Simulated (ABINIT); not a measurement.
# CrB2 (P6/mmm) in ABINIT: notebook

The runs below take CrB2 through relaxation of cell and atoms, single point, with LDA.

Program: ABINIT 10.8.3 (patched build). These are calculated values, not measurements. Logs are shortened: lines on timing, memory, paths and dates and some standing lists are left out, and cuts for length are marked. The log counts tension as positive stress, the text compression.

## (1) Starting point

The structure is hexagonal, space group P6/mmm (No. 191). The conventional cell has a = 2.970 Å, b = 2.970 Å, c = 3.070 Å, α = 90.00°, β = 90.00°, γ = 120.00°. Cr (site symmetry 6/mmm) has 12 B at 2.30 Å as nearest neighbours. Around B (site symmetry -6m2) lie 3 B at 1.71 Å.

## (2) Relaxation of cell and atoms, LDA, collinear spin, ferromagnetic start

run.abi

```
# Pseudopotentials
pp_dirpath "./"
pseudos "Cr.upf, B.upf"

# Structure
acell 2.97 2.97 3.07 Angstrom
rprim
     1.0000000000     0.0000000000     0.0000000000
    -0.5000000000     0.8660254038     0.0000000000
     0.0000000000     0.0000000000     1.0000000000
ntypat 2
znucl 24 5
natom 3
typat 1 2 2
chkprim 0
chksymtnons 0
tolsym 1.0e-6
xred
            0.0            0.0            0.0
            2/3            1/3            1/2
            1/3            2/3            1/2

# Plane-wave basis
ecut 47.0
ecutsm 0.5

# k points
kptopt 1
ngkpt 8 8 7
nshiftk 1
shiftk 0.0 0.0 0.0

# Exchange and correlation
ixc 7

# Bands and occupations
nband 15
occopt 3
tsmear 0.05 eV

# Spin
nsppol 2
spinat
     0.0000000000     0.0000000000     3.0000000000
     0.0000000000     0.0000000000     0.0000000000
     0.0000000000     0.0000000000     0.0000000000

# SCF cycle
nstep 80
tolvrs 1.0e-12

# Output
iomode 3
prteig 0
prtebands 0
prtwf 0
prtden 0

# Relaxation
ionmov 2
optcell 2
ntime 50
tolmxf 2.0e-5
dilatmx 1.08
```

Potentials or basis: PseudoDojo NC SR LDA v0.4.1 standard.

The run is started by

```console
mpirun --bind-to none -np 4 abinit run.abi > log 2>&1
```

run.abo:

```text
.Version 10.8.3 of ABINIT
 Symmetries : space group P6/m m m (#191); Bravais hP (primitive hexag.)
================================================================================
 Values of the parameters that define the memory need of the present run
     intxc =       0    ionmov =       2      iscf =       7    lmnmax =       6
     lnmax =       6     mgfft =      40  mpssoang =       3    mqgrid =    3001
     natom =       3  nloc_mem =       1    nspden =       2   nspinor =       1
    nsppol =       2      nsym =      24    n1xccc =    2501    ntypat =       2
    occopt =       3   xclevel =       1
       mpw =        3100          nfft =       64000          nkpt =          40
================================================================================
================================================================================

--------------------------------------------------------------------------------
------------- Echo of variables that govern the present computation ------------
--------------------------------------------------------------------------------
 -outvars: echo values of preprocessed input variables --------
            acell      5.6124865939E+00  5.6124865939E+00  5.8014592065E+00 Bohr
              amu      5.19961000E+01  1.08110000E+01
          chkprim           0
      chksymtnons           0
          dilatmx      1.08000000E+00
             ecut      4.70000000E+01 Hartree
           ecutsm      5.00000000E-01 Hartree
           ionmov           2
              ixc           7
         kptrlatt        8    0    0      0    8    0      0    0    7
          kptrlen      4.06102144E+01
            natom           3
            nband          15
            ngfft          40      40      40
             nkpt          40
           nspden           2
           nsppol           2
            nstep          80
             nsym          24
            ntime          50
           ntypat           2
           occopt           3
          optcell           2
           prtden           0
        prtebands           0
           prteig           0
            prtwf           0
            rprim      1.0000000000E+00  0.0000000000E+00  0.0000000000E+00
                      -5.0000000000E-01  8.6602540380E-01  0.0000000000E+00
                       0.0000000000E+00  0.0000000000E+00  1.0000000000E+00
          spgroup         191
           spinat      0.0000000000E+00  0.0000000000E+00  3.0000000000E+00
                       0.0000000000E+00  0.0000000000E+00  0.0000000000E+00
                       0.0000000000E+00  0.0000000000E+00  0.0000000000E+00
           tolmxf      2.00000000E-05
           tolsym      1.00000000E-06
           tolvrs      1.00000000E-12
           tsmear      1.83746611E-03 Hartree
            typat      1  2  2
           xangst      0.0000000000E+00  0.0000000000E+00  0.0000000000E+00
                       1.4850000000E+00  8.5736514976E-01  1.5350000000E+00
[... 1461 lines left out ...]
    3     -0.00000000000000     1.70103157361174     1.42948811640945

 cartesian forces (hartree/bohr) at end:
    1     -0.00000000000000    -0.00000000000000    -0.00000000000000
    2     -0.00000000000000     0.00000000000000    -0.00000000000000
    3      0.00000000000000    -0.00000000000000    -0.00000000000000
 frms,max,avg= 6.0078594E-30 1.1634170E-29   0.000E+00  0.000E+00  0.000E+00 h/b

 cartesian forces (eV/Angstrom) at end:
    1     -0.00000000000000    -0.00000000000000    -0.00000000000000
    2     -0.00000000000000     0.00000000000000    -0.00000000000000
    3      0.00000000000000    -0.00000000000000    -0.00000000000000
 frms,max,avg= 3.0893655E-28 5.9825306E-28   0.000E+00  0.000E+00  0.000E+00 e/A
 length scales=  5.567649271390  5.567649271465  5.402682080507 bohr
              =  2.946273110721  2.946273110761  2.858976232819 angstroms
 Fermi (or HOMO) energy (hartree) =   0.50816   Average Vxc (hartree)=  -0.51538
 Magnetization (Bohr magneton)=  4.29785725E-07
 Total spin up =  9.99999979E+00   Total spin down =  1.00000002E+01
 Eigenvalues (hartree) for nkpt=  40  k points, SPIN UP:
 kpt#   1, nband= 15, wtk=  0.00223, kpt=  0.0000  0.0000  0.0000 (reduced coord)
  -2.12731   -1.09205   -1.08374   -1.08374   -0.05993    0.33595    0.33595    0.36696
   0.42430    0.49521    0.49521    0.60737    0.60737    0.68100    0.68100
      occupation numbers for kpt#   1
   1.00000    1.00000    1.00000    1.00000    1.00000    1.00000    1.00000    1.00000
   1.00000    0.99913    0.99913    0.00000    0.00000    0.00000    0.00000
 prteigrs : prtvol=0 or 1, do not print more k-points.

 Eigenvalues (hartree) for nkpt=  40  k points, SPIN DOWN:
 kpt#   1, nband= 15, wtk=  0.00223, kpt=  0.0000  0.0000  0.0000 (reduced coord)
  -2.12731   -1.09205   -1.08374   -1.08374   -0.05993    0.33595    0.33595    0.36696
   0.42430    0.49521    0.49521    0.60737    0.60737    0.68100    0.68100
      occupation numbers for kpt#   1
   1.00000    1.00000    1.00000    1.00000    1.00000    1.00000    1.00000    1.00000
   1.00000    0.99913    0.99913    0.00000    0.00000    0.00000    0.00000
 prteigrs : prtvol=0 or 1, do not print more k-points.

--- !EnergyTerms
iteration_state     : {dtset: 1, itime: 12, icycle: 1, }
comment             : Components of total free energy in Hartree
kinetic             :  4.30401671857143E+01
hartree             :  2.15016991599982E+01
xc                  : -1.56732517605084E+01
Ewald energy        : -7.01678564186477E+01
psp_core            :  3.27157430874956E+00
local_psp           : -7.01486688147789E+01
non_local_psp       : -6.71937689034928E+00
internal            : -9.48957132298222E+01
'-kT*entropy'       : -7.84743495030783E-04
total_energy        : -9.48964979733173E+01
total_energy_eV     : -2.58226525974289E+03
band_energy         : -7.31232390118351E+00
...

 Cartesian components of stress tensor (hartree/bohr^3)
  sigma(1 1)= -1.20166778E-07  sigma(3 2)=  0.00000000E+00
  sigma(2 2)= -1.20167588E-07  sigma(3 1)=  0.00000000E+00
  sigma(3 3)= -1.39752186E-07  sigma(2 1)=  0.00000000E+00

-Cartesian components of stress tensor (GPa)         [Pressure=  3.7275E-03 GPa]
- sigma(1 1)= -3.53542866E-03  sigma(3 2)=  0.00000000E+00
- sigma(2 2)= -3.53545251E-03  sigma(3 1)=  0.00000000E+00
- sigma(3 3)= -4.11165128E-03  sigma(2 1)=  0.00000000E+00

== END DATASET(S) ==============================================================
================================================================================

 -outvars: echo values of variables after computation  --------
            acell      5.5676492714E+00  5.5676492715E+00  5.4026820805E+00 Bohr
           etotal     -9.4896497973E+01
            fcart     -4.0301946296E-30 -2.3268339542E-30 -0.0000000000E+00
                      -4.0301946296E-30  1.1634169771E-29 -0.0000000000E+00
                       8.0603892592E-30 -9.3073358169E-30 -0.0000000000E+00
            rprim      1.0000000000E+00  0.0000000000E+00  0.0000000000E+00
                      -4.9999999999E-01  8.6602540379E-01  0.0000000000E+00
                       0.0000000000E+00  0.0000000000E+00  1.0000000000E+00
           strten     -1.2016677760E-07 -1.2016758821E-07 -1.3975218636E-07
                       0.0000000000E+00  0.0000000000E+00  0.0000000000E+00
           xangst     -3.2643108286E-29  4.8120383322E-29  0.0000000000E+00
                       1.4731365554E+00  8.5051578681E-01  1.4294881164E+00
                      -5.4517004073E-17  1.7010315736E+00  1.4294881164E+00
             xred     -1.6498104009E-30  1.8859294587E-29  0.0000000000E+00
                       6.6666666667E-01  3.3333333333E-01  5.0000000000E-01
                       3.3333333333E-01  6.6666666667E-01  5.0000000000E-01
 Calculation completed.
```

Wall time 5.9 min (4 MPI ranks of Arm Neoverse V2, shared host); peak memory 0.36 GiB.

Results:

```
Free energy                            : -2582.2653 eV
Relaxed volume                         : 7.16 Å³/atom
Relaxed cell                           : a = 2.946 Å, b = 2.946 Å, c = 2.859 Å, α = 90.00°, β = 90.00°, γ = 120.00°
Space group after relaxing (to 0.05 Å) : P6/mmm (No. 191)
Energy gained by relaxing              : 42.2 meV/atom
Ionic steps                            : 12
Pressure after relaxing                : 0.0 GPa
Band gap on the k mesh                 : none (metal or under the smearing width)
Net moment                             : 0.00 μB per cell
```

The path:
```tsv
step	energy change (eV)	largest force (eV/Å)	pressure (GPa)	volume (Å³)
1	0.0000	0.0000	-18.97	23.45
2	-0.1040	0.0000	-4.30	22.12
3	-0.1158	0.0000	0.90	21.69
4	-0.1212	0.0000	1.51	21.60
5	-0.1258	0.0000	0.59	21.58
6	-0.1273	0.0000	-0.53	21.58
7	0.3780	0.0000	-10.35	21.91
8	-0.1257	0.0000	-1.69	21.62
9	-0.1252	0.0000	-2.41	21.66
10	-0.1265	0.0000	-0.08	21.50
11	-0.1265	0.0000	0.03	21.49
12	-0.1265	0.0000	0.00	21.49
```

Final structure:
```yaml
crystal:
  lattice:
    - [2.94627, 0.00000, 0.00000]
    - [-1.47314, 2.55155, 0.00000]
    - [0.00000, 0.00000, 2.85898]
  atoms:
    - { symbol: Cr, position: [0.00000, 0.00000, 0.00000] }
    - { symbol: B, position: [0.66667, 0.33333, 0.50000] }
    - { symbol: B, position: [0.33333, 0.66667, 0.50000] }
```

Caveat: the starting moments collapsed, and a magnetic state may lie lower. Zero-point motion and thermal expansion aren't in these numbers.

(Part 1 of 2 ends here.)
